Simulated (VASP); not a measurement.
PbAu2:

```xyz
6
Lattice="0.0000 3.9635 3.9635 3.9635 0.0000 3.9635 3.9635 3.9635 0.0000" Properties=species:S:1:pos:R:3 pbc="T T T"
Pb    5.9452    5.9452    5.9452
Pb    3.9635    3.9635    3.9635
Au    2.9726    0.9909    2.9726
Au    2.9726    2.9726    0.9909
Au    0.9909    2.9726    2.9726
Au    0.9909    0.9909    0.9909
```

| Quantity | Value |
| --- | --- |
| Program | VASP 6.6.1 |
| Task | relaxation of cell and atoms |
| Functional | optB86b-vdW |
| Potentials or basis | VASP PAW PBE potentials, release 64 (Pb_d, Au) |
| Cutoff | 600 eV |
| k mesh | 6 × 6 × 6 |
| Occupations | fermi-dirac, width 0.05 eV |
| Spin | no spin polarisation |

At the start: pressure 4.2 GPa; volume 20.75 Å³/atom.

Task: Where does the relaxation end?

Result: Over 3 steps the energy falls by 10.3 meV/atom and the volume is 21.58 Å³/atom (+4.0 %); space group Fd-3m (No. 227, to 0.05 Å).

Step by step:
| step | energy change (eV) | largest force (eV/Å) | pressure (GPa) | volume (Å³) |
| --- | --- | --- | --- | --- |
| 1 | 0.0000 | 0.0000 | 4.18 | 124.53 |
| 2 | -0.0058 | 0.0000 | -3.38 | 134.55 |
| 3 | -0.0618 | 0.0000 | -0.03 | 129.49 |

Final structure:
```cif
data_structure
_symmetry_space_group_name_H-M 'P 1'
_symmetry_Int_Tables_number 1
_cell_length_a 5.6787
_cell_length_b 5.6787
_cell_length_c 5.6787
_cell_angle_alpha 60.000
_cell_angle_beta 60.000
_cell_angle_gamma 60.000
_cell_volume 129.49
loop_
_atom_site_label
_atom_site_type_symbol
_atom_site_fract_x
_atom_site_fract_y
_atom_site_fract_z
_atom_site_occupancy
Pb1 Pb 0.75000 0.75000 0.75000 1
Pb2 Pb 0.50000 0.50000 0.50000 1
Au1 Au 0.12500 0.62500 0.12500 1
Au2 Au 0.12500 0.12500 0.62500 1
Au3 Au 0.62500 0.12500 0.12500 1
Au4 Au 0.12500 0.12500 0.12500 1
```

Caveat: the PAW data sets were made with another functional, which shifts forces and pressure a little.

Time and hardware: the optB86b-vdW cell relaxation behind this (6 atoms in its input) took 14 min on one MPI rank of Intel Xeon Platinum 8488C (Sapphire Rapids). Command: `mpirun -np 1 vasp_std > vasp.out`. The host was shared, so the time is rough.
